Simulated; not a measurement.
The system is HfBe2.

```
Hf Be
1.0
     3.77950    0.00000    0.00000
    -1.88975    3.27314    0.00000
     0.00000    0.00000    3.16996
Hf Be
1 2
Direct
  0.00000 0.00000 0.00000
  0.66667 0.33333 0.50000
  0.33333 0.66667 0.50000
```

The cell comes from a database or a generator and needn't be the stable form of this composition.

Base run:

| Item | Value |
| --- | --- |
| Program | unnamed code |
| Functional | PBEsol |
| Potentials or basis | all-electron LAPW, scalar-relativistic |
| Cutoff | 192 eV |
| Density cutoff | 767 eV |
| Basis error allowed | 0.002 eV/atom |
| k mesh | 8 × 8 × 8 |
| Occupations | fermi-dirac, width 0.05 eV |
| Spin | no spin polarisation |

Its results: pressure -2.4 GPa.

**Question.** The run is repeated on the same cell with these changes: functional from PBEsol to LDA. What comes out?

**Answer.** Pressure -6.1 GPa.

LDA binds more tightly than PBEsol, so the same cell stands under less pressure.

Not every run made on this cell is shown here.

Wall-clock times with 3 atoms in the input: LDA band structure, 8.7 s; PBEsol band structure, 9.6 s. They ran on 2 threads of Arm Neoverse V1. Each time covers all that its run computed. The hosts were shared, and the program was a development build.
